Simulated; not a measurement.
**TiB: a sweep of the sphere radii**

How much do the results for TiB depend on the sphere radii?

Method: DFT, PBE, all-electron LAPW, scalar-relativistic.

1 further run of the same task is left out (it didn't finish). Runs told in other sessions of the task aren't counted.

### Step 1. The structure to begin with

It takes space group F-43m (No. 216, cubic). The conventional cell has a = 4.202 Å, b = 4.202 Å, c = 4.202 Å, α = 90.00°, β = 90.00°, γ = 90.00°. Ti (site symmetry -43m) has 4 B at 1.82 Å in its first shell of neighbours. B (site symmetry -43m) is surrounded by 4 Ti at 1.82 Å.

Coordinates:

```
CELL_PARAMETERS angstrom
0.00000 2.10100 2.10100
2.10100 0.00000 2.10100
2.10100 2.10100 0.00000
ATOMIC_POSITIONS crystal
Ti 0.75000 0.75000 0.75000
B 0.00000 0.00000 0.00000
```

The cell comes from a crystallographic database entry that wasn't checked; take it as a given geometry, which may be far from equilibrium.

Atoms are numbered in the order of the input: Ti1, B2.

### Step 2. With all sphere radii typed as 0.655 Å

input.yaml reads:

```yaml
crystal:
  lattice:
    - [0.0, 2.101, 2.101]
    - [2.101, 0.0, 2.101]
    - [2.101, 2.101, 0.0]
  atoms:
    - { symbol: Ti, position: [0.75, 0.75, 0.75] }
    - { symbol: B, position: [0.0, 0.0, 0.0] }
kpoints:
  mp_grid: { grid: [13, 13, 13] }
scf:
  occupations: { method: fermi_dirac, width: 0.05 }
hamiltonian:
  xc: pbe
  pseudopotentials:
    kind: all_electron
    lapw: { basis_error: 0.00025, muffin_tin_radii: { B: 0.655, Ti: 0.655 } }
output:
  forces: true
  stress: true
  eigenvalues: true
```

Launch:

```sh
$ dft run input.yaml --threads 1 --pin off --max-ram 2048MiB --backend cpu --events-out ev --progress --plain --runs-dir out
```

Standard output:

```text
LAPW: plane waves up to 17.408 Å⁻¹, error target 2.5e-4 eV per atom; small_component_spin mean_spin; B in spheres of 0.655 Å, 5 of its electrons in bands, Dirac shells []; Ti in spheres of 0.655 Å, 20 of its electrons in bands, Dirac shells []
Engine: dft
Pseudopotentials: kind: all_electron
Pseudopotential: Ti, LAPW, valence charge 20, Koelling and Harmon's equation, gaussian nucleus
Pseudopotential: B, LAPW, valence charge 5, Koelling and Harmon's equation, gaussian nucleus
Functional definition: PBE
  parameter kappa = 0.804
  parameter beta = 0.06672455060314922
  exchange = pbe_x(kappa = kappa, mu = beta*pi^2/3)
  correlation = pbe_c(beta = beta)
Crystal: 2 atoms, lattice volume = 18.548 Å³
Basis set: ecut = 1154.564620739871 eV, 1639 PW (Γ), exchange–correlation at level 2
Bands: 17, of which v1, the nominal top of the filled ones, is band 13 counted from 1 (12 counted from 0)
Symmetry: 24 space group operations
Space group: F-43m (ITA 216), of the structure as read, at distance tolerance 2.6e-5 Å
k-points: 84 of 2197 (time reversal used)
Non-local potential: Ti, projectors of the file, none
Non-local potential: B, projectors of the file, none
Initial density: superposition of atomic densities (chi_scale 0.1, normalization cell, long waves kept (reshape's long-wave potential 0.00 eV rms))
Initial wavefunctions: plane waves of lowest kinetic energy (no species holds an atomic orbital)
Functional: x = pbe(κ = 0.804, μ = 0.2195149727645171), c = pbe(β = 0.06672455060314922)
iter 1 solved again at ethr=1.85e-2 eV; its pass at ethr=1.00e-1 eV (dr2=4.64e0 eV) is discarded
SCF iter   1: F=—  HF=-23906.415635 eV  |F-HF|=—  |Δ(HF+E_count)|=         —  Δρ=1.48e-1  dr2=4.63e0  ethr=1.85e-2  ⟨swp⟩=2.1  Hψ=9443  notcnv=0
preconditioner: auto → none  [metal: Δε(μ)=0.053 eV  Ē_g=21.156 eV  σ=0.050 eV  W_gap=0.26  n_scr=8 (ndim 8)  ℏωp=31.1 eV  f_vac=0.000  D(μ)=1.16/eV (n_scr^D=14)  sad-step TF]
SCF iter   2: F=—  HF=-23905.261026 eV  |F-HF|=—  |Δ(HF+E_count)|=    1.15e0  Δρ=6.17e-2  dr2=7.70e-1  ethr=1.85e-2  ⟨swp⟩=2.2  Hψ=3709  notcnv=0
iter 3 solved again at ethr=5.69e-5 eV; its pass at ethr=3.08e-3 eV (dr2=1.42e-2 eV) is discarded
SCF iter   3: F=—  HF=-23905.019325 eV  |F-HF|=—  |Δ(HF+E_count)|=   2.42e-1  Δρ=1.11e-2  dr2=1.41e-2  ethr=5.69e-5  ⟨swp⟩=2.0  Hψ=6999  notcnv=0
SCF iter   4: F=—  HF=-23905.019228 eV  |F-HF|=—  |Δ(HF+E_count)|=         —  Δρ=5.63e-3  dr2=4.05e-3  ethr=5.65e-5  ⟨swp⟩=3.0  Hψ=4209  notcnv=0
the basis was enlarged: its passes take 394.3 KiB over the memory plan, 1 of 1 planned eigensolver slots
SCF iter   5: F=—  HF=-23905.018107 eV  |F-HF|=—  |Δ(HF+E_count)|=   1.12e-3  Δρ=9.77e-4  dr2=5.82e-5  ethr=1.62e-5  ⟨swp⟩=2.9  Hψ=3858  notcnv=0
SCF iter   6: F=—  HF=-23905.018114 eV  |F-HF|=—  |Δ(HF+E_count)|=   7.08e-6  Δρ=1.23e-4  dr2=8.72e-7  ethr=2.33e-7  ⟨swp⟩=2.7  Hψ=3408  notcnv=0
SCF iter   7: F=-23905.018114 eV  HF=-23905.018114 eV  |F-HF|=2.01e-9  |Δ(HF+E_count)|=   3.24e-7  Δρ=1.00e-5  dr2=8.80e-9  ethr=3.49e-9  ⟨swp⟩=2.9  Hψ=3518  notcnv=0
SCF 1 converged in 7 iterations: F = -23905.018114 eV  dr2 = 8.80e-9
SCF converged after 7 iterations
Free energy (F): -23905.018114 eV
Harris-Foulkes:  -23905.018114 eV  (|F-HF|=2.01e-9)
Internal energy: -23905.010603 eV  (E = F + TS)
E sigma→0 (E₀):  -23905.014359 eV
Entropy (-TS):   -0.007511 eV (-3.756 meV/atom)
Fermi energy:    15.785175 eV
--- Per-component energies (eV) ---
  E_band       = -3933.131264
  E_kinetic    = 24167.130701
  E_xc         = -1267.278216
  E_electrostatic = -46804.863088  (all electrons and nuclei)
  E_smearing   = -0.007511  (= −TS)
  E_closure    = 0.000000  (closes the sum)
  E_atoms      = -23896.108112  (free atoms, spherical and without spin; not in F)
  Σ components = -23905.018114   (vs F -23905.018114, Δ=0.00e0)
  Basis errors (estimates in eV, not in F): energy 8.1e-5 per atom: plane waves 6.8e-5 (4.1e-5 summed), levels above the bands 4.8e-70, relativity 9.4e-8, radial functions 1.2e-5, core shells 1.2e-14; eigenvalues (radial functions only) 1.8e-6; not estimated: angular momenta, meshes, grids; target (lapw.basis_error) 2.5e-4; muffin-tin radii B 0.655 Å, Ti 0.655 Å
--- Forces (eV/Å), atoms counted from 1 ---
  atom   1  Ti     0.00000000    -0.00000000     0.00000000
  atom   2  B     -0.00000000     0.00000000    -0.00000000
  max |Σ_I F_I| component: 5.92e-16 eV/Å
--- Stress (GPa, compression-positive) ---
      119.922914       0.000000       0.000000
        0.000000     119.922914      -0.000000
        0.000000      -0.000000     119.922914
  P = ⅓ Tr σ = 119.9229 GPa (1199.229 kbar)
--- Band table (eV; the first three rows and the last of 84) ---
  k-point 0: bands = ["-512.3980", "-419.6848", "-419.6848", "-419.6848", "-155.2238", "-38.9611", "-15.1018", "-15.1018", "-15.1018", "6.8867", "13.8758", "13.8758", "13.8758", "19.1220", "19.1220", "28.0850", "28.5849"]
  k-point 1: bands = ["-512.3980", "-419.6848", "-419.6848", "-419.6848", "-155.2238", "-38.9543", "-15.1489", "-15.1085", "-15.1085", "7.0523", "13.8062", "13.9502", "13.9502", "19.0516", "19.0516", "28.0464", "28.5137"]
  k-point 2: bands = ["-512.3980", "-419.6848", "-419.6848", "-419.6848", "-155.2238", "-38.9357", "-15.2780", "-15.1272", "-15.1272", "7.5253", "13.6275", "14.1428", "14.1428", "18.9157", "18.9157", "27.1576", "28.6172"]
  k-point 83: bands = ["-512.3980", "-419.6848", "-419.6848", "-419.6848", "-155.2238", "-38.8048", "-15.6543", "-15.5782", "-15.4084", "11.6271", "12.4243", "15.2997", "16.4453", "17.8433", "19.7609", "21.7644", "23.3043"]
```

It took 1.7 min on 1 thread of Arm Neoverse V2, shared host; peak memory 0.62 GiB.

Result: pressure 119.92 GPa; no gap.

### Step 3. With all sphere radii typed as 0.764 Å

input.yaml, as its differences from that of step 2:

```diff
@@ -16,3 +16,3 @@
     kind: all_electron
-    lapw: { basis_error: 0.00025, muffin_tin_radii: { B: 0.655, Ti: 0.655 } }
+    lapw: { basis_error: 0.00025, muffin_tin_radii: { B: 0.764, Ti: 0.764 } }
 output:
```

Launch:

```sh
$ dft run input.yaml --threads 1 --pin off --max-ram 2048MiB --backend cpu --events-out ev --progress --plain --runs-dir out
```

Standard output:

```text
LAPW: plane waves up to 14.966 Å⁻¹, error target 2.5e-4 eV per atom; small_component_spin mean_spin; B in spheres of 0.764 Å, 5 of its electrons in bands, Dirac shells []; Ti in spheres of 0.764 Å, 20 of its electrons in bands, Dirac shells []
[... 9 set-up lines as earlier in the session ...]
Crystal: 2 atoms, lattice volume = 18.548 Å³
Basis set: ecut = 853.3225687297321 eV, 1067 PW (Γ), exchange–correlation at level 2
Bands: 17, of which v1, the nominal top of the filled ones, is band 13 counted from 1 (12 counted from 0)
[... 2 set-up lines as earlier in the session ...]
k-points: 84 of 2197 (time reversal used)
[... 5 set-up lines as earlier in the session ...]
iter 1 solved again at ethr=1.74e-2 eV; its pass at ethr=1.00e-1 eV (dr2=4.36e0 eV) is discarded
SCF iter   1: F=—  HF=-23906.415796 eV  |F-HF|=—  |Δ(HF+E_count)|=         —  Δρ=1.44e-1  dr2=4.37e0  ethr=1.74e-2  ⟨swp⟩=2.0  Hψ=9906  notcnv=0
preconditioner: auto → none  [metal: Δε(μ)=0.053 eV  Ē_g=21.156 eV  σ=0.050 eV  W_gap=0.26  n_scr=8 (ndim 8)  ℏωp=31.1 eV  f_vac=0.000  D(μ)=1.16/eV (n_scr^D=14)  sad-step TF]
SCF iter   2: F=—  HF=-23905.238612 eV  |F-HF|=—  |Δ(HF+E_count)|=    1.18e0  Δρ=5.77e-2  dr2=6.90e-1  ethr=1.74e-2  ⟨swp⟩=3.0  Hψ=4134  notcnv=0
iter 3 solved again at ethr=6.79e-5 eV; its pass at ethr=2.76e-3 eV (dr2=1.70e-2 eV) is discarded
SCF iter   3: F=—  HF=-23905.018201 eV  |F-HF|=—  |Δ(HF+E_count)|=   2.20e-1  Δρ=1.15e-2  dr2=1.69e-2  ethr=6.79e-5  ⟨swp⟩=2.0  Hψ=7250  notcnv=0
SCF iter   4: F=—  HF=-23905.019674 eV  |F-HF|=—  |Δ(HF+E_count)|=         —  Δρ=5.75e-3  dr2=4.33e-3  ethr=6.75e-5  ⟨swp⟩=3.0  Hψ=4156  notcnv=0
the basis was enlarged: its passes take 410.9 KiB over the memory plan, 1 of 1 planned eigensolver slots
SCF iter   5: F=—  HF=-23905.018120 eV  |F-HF|=—  |Δ(HF+E_count)|=   1.55e-3  Δρ=7.75e-4  dr2=4.45e-5  ethr=1.73e-5  ⟨swp⟩=3.0  Hψ=4195  notcnv=0
SCF iter   6: F=—  HF=-23905.018118 eV  |F-HF|=—  |Δ(HF+E_count)|=   1.57e-6  Δρ=1.06e-4  dr2=1.83e-6  ethr=1.78e-7  ⟨swp⟩=3.0  Hψ=3803  notcnv=0
SCF iter   7: F=-23905.018117 eV  HF=-23905.018117 eV  |F-HF|=1.09e-8  |Δ(HF+E_count)|=   7.50e-7  Δρ=1.18e-5  dr2=1.19e-8  ethr=7.31e-9  ⟨swp⟩=3.0  Hψ=3814  notcnv=0
SCF 1 converged in 7 iterations: F = -23905.018117 eV  dr2 = 1.19e-8
SCF converged after 7 iterations
Free energy (F): -23905.018117 eV
Harris-Foulkes:  -23905.018117 eV  (|F-HF|=1.09e-8)
Internal energy: -23905.010606 eV  (E = F + TS)
E sigma→0 (E₀):  -23905.014362 eV
Entropy (-TS):   -0.007511 eV (-3.756 meV/atom)
Fermi energy:    15.785161 eV
--- Per-component energies (eV) ---
  E_band       = -3933.135129
  E_kinetic    = 24167.111194
  E_xc         = -1267.277865
  E_electrostatic = -46804.843935  (all electrons and nuclei)
  E_smearing   = -0.007511  (= −TS)
  E_closure    = 0.000000  (closes the sum)
  E_atoms      = -23896.108112  (free atoms, spherical and without spin; not in F)
  Σ components = -23905.018117   (vs F -23905.018117, Δ=0.00e0)
  Basis errors (estimates in eV, not in F): energy 7.7e-5 per atom: plane waves 6.8e-5 (4.0e-5 summed), levels above the bands 4.8e-70, relativity 4.1e-8, radial functions 9.3e-6, core shells 4.8e-13; eigenvalues (radial functions only) 1.8e-6; not estimated: angular momenta, meshes, grids; target (lapw.basis_error) 2.5e-4; muffin-tin radii B 0.764 Å, Ti 0.764 Å
--- Forces (eV/Å), atoms counted from 1 ---
  atom   1  Ti     0.00000000    -0.00000000     0.00000000
  atom   2  B     -0.00000000     0.00000000    -0.00000000
  max |Σ_I F_I| component: 6.66e-16 eV/Å
--- Stress (GPa, compression-positive) ---
      119.922428       0.000000       0.000000
        0.000000     119.922428      -0.000000
        0.000000      -0.000000     119.922428
  P = ⅓ Tr σ = 119.9224 GPa (1199.224 kbar)
--- Band table (eV; the first three rows and the last of 84) ---
  k-point 0: bands = ["-512.3983", "-419.6851", "-419.6851", "-419.6851", "-155.2242", "-38.9611", "-15.1018", "-15.1018", "-15.1018", "6.8867", "13.8758", "13.8758", "13.8758", "19.1220", "19.1220", "28.0850", "28.5849"]
  k-point 1: bands = ["-512.3983", "-419.6851", "-419.6851", "-419.6851", "-155.2242", "-38.9544", "-15.1490", "-15.1086", "-15.1086", "7.0523", "13.8062", "13.9502", "13.9502", "19.0516", "19.0516", "28.0464", "28.5137"]
  k-point 2: bands = ["-512.3983", "-419.6851", "-419.6851", "-419.6851", "-155.2242", "-38.9358", "-15.2781", "-15.1273", "-15.1273", "7.5253", "13.6275", "14.1428", "14.1428", "18.9156", "18.9156", "27.1576", "28.6172"]
  k-point 83: bands = ["-512.3983", "-419.6851", "-419.6851", "-419.6851", "-155.2242", "-38.8049", "-15.6544", "-15.5783", "-15.4085", "11.6271", "12.4243", "15.2997", "16.4453", "17.8433", "19.7609", "21.7643", "23.3043"]
```

Wall time 57 s (1 thread of Arm Neoverse V2, shared host); peak memory 0.47 GiB.

Result: pressure 119.92 GPa; no gap.

### Step 4. All runs together

```
                sphere radius (Å)  energy from the first row (meV/atom)  pressure (GPa)  SCF cycles, by the record's count     time
all sphere radii typed as 0.655 Å                                  0.00          119.92                                  7  1.7 min
all sphere radii typed as 0.764 Å                                  0.00          119.92                                  7     57 s
```

Energies are those extrapolated to zero smearing.

### Step 5. Summary of results

| quantity | value |
| --- | --- |
| largest change of energy from «all sphere radii typed as 0.655 Å» (zero smearing) | 0.0 meV/atom (all sphere radii typed as 0.764 Å) |
| pressure, in all runs (LAPW) | 119.92 GPa |

Across the runs the energy spans 0.0 meV/atom. A complete basis would give the same answer for any radius, so the spread shows part of the basis error. The pressure spans under 0.01 GPa (LAPW).
